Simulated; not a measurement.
# LaSb under changes of volume

One of the cells (34.170 Å³/atom); the others are scaled copies at fixed shape and fractional positions:

```
CELL_PARAMETERS angstrom
0.00000 3.24500 3.24500
3.24500 0.00000 3.24500
3.24500 3.24500 0.00000
ATOMIC_POSITIONS crystal
La 0.00000 0.00000 0.00000
Sb 0.50000 0.50000 0.50000
```

```yaml
Program: an electronic-structure code
Functional: PBEsol
Potentials_or_basis: all-electron LAPW, scalar-relativistic
Cutoff: 176 eV (chosen from the basis error)
Basis_error_allowed: 0.0005 eV/atom
k_mesh: 7 × 7 × 7
Occupations: fermi-dirac, width 0.05 eV
Spin: no spin polarisation
```

```csv
volume (Å³/atom),energy over the lowest point (meV/atom),pressure (GPa)
32.120,12.92,2.9
32.803,3.61,1.5
33.487,0.00,0.2
34.170,1.52,-0.9
34.853,7.65,-1.9
35.537,?,?
36.220,31.84,-3.7
```

**Question.** What does the run at 35.537 Å³/atom give?

**Answer.** Energy over the lowest point 17.90 meV/atom; pressure -2.9 GPa.

Worked out: A Birch-Murnaghan fit of order 3 (a polynomial in V^(-2/3)) to the other rows has its minimum at 33.61 Å³/atom with B0 = V·E''(V) = 58 GPa and B' = 4.4. It gives 17.90 meV/atom at 35.537 Å³/atom, against the run's 17.90, and -dE/dV = -2.9 GPa, against -2.9.

Energies are extrapolated to zero smearing.

Run times: 7 timed runs behind this (PBEsol single point; inputs of 2 atoms) needed 3.7 to 4.3 s of wall time each (median 4 s), on 2 threads of Arm Neoverse V2. Launch command: `dft run input.yaml --threads 2 --pin off --max-ram 6144MiB --backend cpu --events-out ev --progress --plain --runs-dir out`. The hosts were shared, so the times are rough. The program was a development build.
